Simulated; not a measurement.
# NaBi (P4/mmm) in the unnamed code: convergence with n extra bands

Aim: find how far n extra bands must go before the results for NaBi settle, at r2SCAN. This setting moves, with any that are tied to it; all else stays.

Everything below comes from runs of the unnamed code. Logs are shortened: lines on timing, memory, paths and dates and some standing lists are left out, and cuts for length are marked.

## Step 1: The structure

Symmetry: P4/mmm, No. 123, tetragonal system. Conventional cell: a = 3.405 Å, b = 3.405 Å, c = 4.867 Å, α = 90.00°, β = 90.00°, γ = 90.00°. Around Bi (site symmetry 4/mmm) lie 4 Bi at 3.41 Å and 8 Na at 3.42 Å. Na (site symmetry 4/mmm) has 4 Na at 3.41 Å and 8 Bi at 3.42 Å as nearest neighbours.

The cell is a database's computed one.

## Step 2: With n extra bands 1

input.yaml reads:

```yaml
crystal:
  lattice:
    - [3.40520362, 0.0, 0.0]
    - [0.0, 3.40520362, 0.0]
    - [0.0, 0.0, 4.86713862]
  atoms:
    - { symbol: Bi, position: [0.0, 0.0, 0.0] }
    - { symbol: Na, position: [0.5, 0.5, 0.5] }
hamiltonian:
  xc: r2scan
  pseudopotentials: { kind: paw, source: jth }
kpoints:
  mp_grid: { grid: [7, 7, 5] }
scf:
  occupations: { method: cold, width: 0.05 }
  n_extra_bands: 1
output:
  forces: true
  stress: true
  eigenvalues: true
```

Potentials or basis: JTH PAW.

The run is started by

```console
> dft run input.yaml --threads 2 --pin off --max-ram 5632MiB --backend cpu --events-out ev --progress --plain --runs-dir out
```

The log of the run:

```text
Warning: the checks of this Bi dataset prove no rule for summing its radial tables, as where they were carried onto another mesh than they were made on, and Gregory's rule is taken, under which a leading mesh point left out moves its sums only by what lay on the interval it spanned. That does not make them correct, and they differ from Quantum ESPRESSO's on this file; a re-export a fraction of a mesh step off can move them. hamiltonian.pseudopotentials.radial_quadrature: simpson_from_first_knot sums it by `pw.x`'s rule; on a PAW file no value gives `pw.x`'s numbers. What more to know: hamiltonian.pseudopotentials.radial_quadrature, in the input reference
Warning: the checks of this Na dataset prove no rule for summing its radial tables, as where they were carried onto another mesh than they were made on, and Gregory's rule is taken, under which a leading mesh point left out moves its sums only by what lay on the interval it spanned. That does not make them correct, and they differ from Quantum ESPRESSO's on this file; a re-export a fraction of a mesh step off can move them. hamiltonian.pseudopotentials.radial_quadrature: simpson_from_first_knot sums it by `pw.x`'s rule; on a PAW file no value gives `pw.x`'s numbers. What more to know: hamiltonian.pseudopotentials.radial_quadrature, in the input reference
Warning: RAYON_NUM_THREADS=2 ignored (pool sized by the plan → 2); use --threads N
scf.n_extra_bands = 1 over 12 filled bands (N_el = 24.0): the run solves 13 bands
Engine: dft, x86_64-unknown-linux-gnu
Pseudopotentials: kind: paw
Pseudopotential: Bi, paw, valence charge 15, recommended cutoff 1800 eV (normal), Bi.paw
Pseudopotential: Na, paw, valence charge 9, recommended cutoff 1440 eV (normal), Na.paw
Functional definition: r2SCAN
  parameter k0 = 0.174
  parameter k1 = 0.065
  parameter a1 = 4.9479
  exchange = r2scan_x(k0 = k0, k1 = k1, a1 = a1)
  correlation = r2scan_c
Crystal: 2 atoms, lattice volume = 56.436 Å³
Basis set: ecut = 1800 eV, 9805 PW (Γ), exchange–correlation on 192×192×288 points (64 copies of the dense FFT grid, shifted against one another)
Bands: 13, of which v1, the nominal top of the filled ones, is band 12 counted from 1 (11 counted from 0)
Symmetry: 16 space group operations
Space group: P4/mmm (ITA 123), of the structure as read, at distance tolerance 3.8e-5 Å
k-points: 30 of 245
Non-local potential: Bi, projectors of the file, l = 0: 2, l = 1: 2, l = 2: 2
Non-local potential: Na, projectors of the file, l = 0: 2, l = 1: 2
PAW form: soft (Blöchl's): semilocal exchange-correlation on the pseudo side does not see the compensation charge
PAW frozen core: Bi, regenerated for the run's functional (the file was generated under x = pbe(κ = 0.804, μ = 0.2195149727645171), c = pbe(β = 0.06672455060314922))
PAW frozen core: Na, regenerated for the run's functional (the file was generated under x = pbe(κ = 0.804, μ = 0.2195149727645171), c = pbe(β = 0.06672455060314922))
PAW one-centre angular grid: Bi, 590 points (default); XC on 160 Gauss nodes
PAW one-centre angular grid: Na, 302 points (default); XC on 160 Gauss nodes
Initial density: superposition of atomic densities (chi_scale 0.1, normalization cell, long waves kept (reshape's long-wave potential 0.00 eV rms))
Initial wavefunctions: pseudopotential atomic-orbital guess
Functional: x = r2scan, c = r2scan; τ floored in thin density (d = 2e-4 eV/Å³)
SCF iter   1: F=—  HF=-13836.917781 eV  |F-HF|=—  |Δ(HF+E_count)|=         —  Δρ=4.39e-2  dr2=1.22e0  dr2_τ=1.45e-2  ethr=3.10e-3  ⟨swp⟩=9.6  Hψ=3073  notcnv=0
preconditioner: auto → none  [insulator: Δε(μ)=0.139 eV  Ē_g=6.668 eV  σ=0.050 eV  W_gap=0.85  n_scr=14 (ndim 8)  ℏωp=12.1 eV  f_vac=0.000  D(μ)=0.26/eV (n_scr^D=0)  ε∞_Penn≈4.3]
SCF iter   2: F=—  HF=-13836.395514 eV  |F-HF|=—  |Δ(HF+E_count)|=   5.22e-1  S|Δr|=    0.00e0  Δρ=8.82e-3  dr2=3.89e-2  dr2_τ=1.34e-2  ethr=3.10e-3  ⟨swp⟩=2.8  Hψ=1037  notcnv=0
SCF iter   3: F=—  HF=-13836.396544 eV  |F-HF|=—  |Δ(HF+E_count)|=   1.03e-3  S|Δr|=    0.00e0  Δρ=4.43e-3  dr2=8.09e-3  dr2_τ=7.78e-4  ethr=1.62e-4  ⟨swp⟩=2.9  Hψ=663  notcnv=0
SCF iter   4: F=—  HF=-13836.400473 eV  |F-HF|=—  |Δ(HF+E_count)|=   3.93e-3  S|Δr|=    0.00e0  Δρ=1.02e-3  dr2=9.74e-4  dr2_τ=5.03e-5  ethr=3.37e-5  ⟨swp⟩=2.8  Hψ=649  notcnv=0
SCF iter   5: F=—  HF=-13836.400487 eV  |F-HF|=—  |Δ(HF+E_count)|=   1.43e-5  S|Δr|=    0.00e0  Δρ=2.20e-4  dr2=2.27e-5  dr2_τ=7.92e-7  ethr=4.06e-6  ⟨swp⟩=2.2  Hψ=553  notcnv=0
SCF iter   6: F=—  HF=-13836.400502 eV  |F-HF|=—  |Δ(HF+E_count)|=   1.50e-5  S|Δr|=    0.00e0  Δρ=5.65e-5  dr2=2.51e-6  dr2_τ=8.45e-8  ethr=9.44e-8  ⟨swp⟩=2.4  Hψ=778  notcnv=0
SCF iter   7: F=-13836.400502 eV  HF=-13836.400502 eV  |F-HF|=2.79e-8  |Δ(HF+E_count)|=   4.04e-7  S|Δr|=    0.00e0  Δρ=1.35e-5  dr2=5.81e-8  dr2_τ=6.48e-9  ethr=4.17e-10  ⟨swp⟩=8.2  Hψ=2810  notcnv=0
SCF 1 converged in 7 iterations: F = -13836.400502 eV  dr2 = 5.81e-8
SCF converged after 7 iterations
Stability not checked: this state was not tested for a lower state beside it, because cold or Methfessel-Paxton smearing, or corrected tetrahedra, fill the levels in a way that the test cannot read (fill_not_monotonic; see scf.lower_state_search)
Free energy (F): -13836.400502 eV
Harris-Foulkes:  -13836.400502 eV  (|F-HF|=2.79e-8)
Internal energy: -13836.399619 eV  (E = F + TS)
E sigma→0 (E₀):  -13836.400207 eV
Entropy (-TS):   -0.000882 eV (-0.441 meV/atom)
Fermi energy:    7.257158 eV
--- Per-component energies (eV) ---
  E_band       = -344.263032
  E_kinetic    = 373.143354
  E_local      = -2589.444356  (includes V_loc(G=0)·N_el)
  E_nonlocal   = 533.825998
  E_hartree    = 968.529694
  E_xc         = -136.603463
  E_vxc        = -191.860412  (∫ρ·V_xc dr)
  E_paw        = -10959.608535  (= ΣΔE_a)
  E_vpaw       = -422.553138  (= ΣTr[D̂ρ^β])
  E_aug_tail   = 0.000009  (compensation charges beyond the density's cutoff)
  E_vtau       = 15.558618  (kinetic-family band-sum trace: ∫τ·v_τ [+ j·A + Jᵃ·Aᵃ] dr)
  E_ewald      = -2027.094751
  E_core_change = 0.852431  (= ΣΔE_core)
  E_smearing   = -0.000882  (= −TS)
  E_closure    = 0.000000  (closes the sum)
  Σ components = -13836.400502   (vs F -13836.400502, Δ=0.00e0)
--- Forces (eV/Å), atoms counted from 1 ---
  atom   1  Bi    -0.00000000     0.00000000     0.00000000
  atom   2  Na     0.00000000    -0.00000000    -0.00000000
  max |Σ_I F_I| component: 8.92e-29 eV/Å
--- Stress (GPa, compression-positive) ---
        0.659559       0.000000       0.000000
        0.000000       0.659559       0.000000
        0.000000       0.000000      -0.788304
  P = ⅓ Tr σ = 0.1769 GPa (1.769 kbar)
--- Band table (eV; the first three rows and the last of 30) ---
  k-point 0: bands = ["-47.5996", "-18.0088", "-18.0051", "-18.0051", "-15.8164", "-15.6203", "-15.6017", "-15.5589", "-15.5589", "-4.8619", "5.3839", "8.4441", "10.7367"]
  k-point 1: bands = ["-47.5996", "-18.0098", "-18.0053", "-18.0053", "-15.8164", "-15.6187", "-15.6017", "-15.5588", "-15.5588", "-4.7963", "4.3394", "10.2025", "10.7987"]
  k-point 2: bands = ["-47.5996", "-18.0113", "-18.0056", "-18.0056", "-15.8163", "-15.6161", "-15.6017", "-15.5587", "-15.5587", "-4.6838", "3.3283", "10.9047", "10.9047"]
  k-point 29: bands = ["-47.5958", "-18.0438", "-18.0437", "-18.0002", "-15.7251", "-15.6177", "-15.6172", "-15.5168", "-15.5054", "-1.6292", "5.2175", "5.2311", "7.0689"]
```

Run time: 27 s. Hardware: 2 threads of Intel Xeon at 2.50GHz (Skylake/Cascade Lake), shared host; peak memory 1.2 GiB.

Results:

| Quantity | Value |
| --- | --- |
| Free energy | -13836.4005 eV |
| Pressure | 0.2 GPa |
| Band gap on the k mesh | none (metal or under the smearing width) |

## Step 3: With n extra bands 2

input.yaml, as its differences from that of step 2:

```diff
@@ -15,3 +15,3 @@
   occupations: { method: cold, width: 0.05 }
-  n_extra_bands: 1
+  n_extra_bands: 2
 output:
```

Potentials or basis: JTH PAW.

The run is started by

```console
> dft run input.yaml --threads 2 --pin off --max-ram 5632MiB --backend cpu --events-out ev --progress --plain --runs-dir out
```

It took 25 s on 2 threads of Intel Xeon at 2.50GHz (Skylake/Cascade Lake), shared host; peak memory 1.2 GiB.

What came out:

```yaml
Free_energy: -13836.4005 eV
Pressure: 0.2 GPa
Band_gap_on_the_k_mesh: none (metal or under the smearing width)
```

## Step 4: With n extra bands 4

input.yaml, as its differences from that of step 3:

```diff
@@ -15,3 +15,3 @@
   occupations: { method: cold, width: 0.05 }
-  n_extra_bands: 2
+  n_extra_bands: 4
 output:
```

The run is started by

```console
> dft run input.yaml --threads 2 --pin off --max-ram 5632MiB --backend cpu --events-out ev --progress --plain --runs-dir out
```

It took 25 s on 2 threads of Intel Xeon at 2.50GHz (Skylake/Cascade Lake), shared host; peak memory 1.2 GiB.

What came out:

- Free energy: -13836.4005 eV
- Pressure: 0.2 GPa
- Band gap on the k mesh: none (metal or under the smearing width)

## Step 5: With n extra bands 8

input.yaml, as its differences from that of step 4:

```diff
@@ -15,3 +15,3 @@
   occupations: { method: cold, width: 0.05 }
-  n_extra_bands: 4
+  n_extra_bands: 8
 output:
```

The run is started by

```console
> dft run input.yaml --threads 2 --pin off --max-ram 5632MiB --backend cpu --events-out ev --progress --plain --runs-dir out
```

It took 29 s on 2 threads of Intel Xeon at 2.50GHz (Skylake/Cascade Lake), shared host; peak memory 1.3 GiB.

Results (log left out):

* Free energy: -13836.4005 eV
* Pressure: 0.2 GPa
* Band gap on the k mesh: none (metal or under the smearing width)

## Step 6: With n extra bands 16

input.yaml, as its differences from that of step 5:

```diff
@@ -15,3 +15,3 @@
   occupations: { method: cold, width: 0.05 }
-  n_extra_bands: 8
+  n_extra_bands: 16
 output:
```

Potentials or basis: JTH PAW.

The run is started by

```console
> dft run input.yaml --threads 2 --pin off --max-ram 5632MiB --backend cpu --events-out ev --progress --plain --runs-dir out
```

Run time: 34 s. Hardware: 2 threads of Intel Xeon at 2.50GHz (Skylake/Cascade Lake), shared host; peak memory 1.3 GiB.

Results (log left out):

- Free energy: -13836.4005 eV
- Pressure: 0.2 GPa
- Band gap on the k mesh: none (metal or under the smearing width)

## Step 7: With n extra bands 32

input.yaml, as its differences from that of step 6:

```diff
@@ -15,3 +15,3 @@
   occupations: { method: cold, width: 0.05 }
-  n_extra_bands: 16
+  n_extra_bands: 32
 output:
```

The run is started by

```console
> dft run input.yaml --threads 2 --pin off --max-ram 5632MiB --backend cpu --events-out ev --progress --plain --runs-dir out
```

Run time: 41 s. Hardware: 2 threads of Intel Xeon at 2.50GHz (Skylake/Cascade Lake), shared host; peak memory 1.4 GiB.

Results (log left out):

```yaml
Free_energy: -13836.4005 eV
Pressure: 0.2 GPa
Band_gap_on_the_k_mesh: none (metal or under the smearing width)
```

## Step 8: Summary

```
n extra bands  energy less the tightest run, at zero smearing (meV/atom)  SCF cycles  CPU time (s)  peak memory (GiB)
            1                                                       0.00           7            49                1.2
            2                                                       0.00           7            45                1.2
            4                                                       0.00           7            44                1.2
            8                                                       0.00           7            53                1.3
           16                                                       0.00           7            61                1.3
           32                                                       0.00           7            77                1.4
```

Against the tightest run, the energy stays within 1 meV/atom from 1 on. The tightest run that finished is the yardstick and may itself not be fully converged.

Caveats: spin-orbit coupling is left out, which moves the levels of the heavy elements.
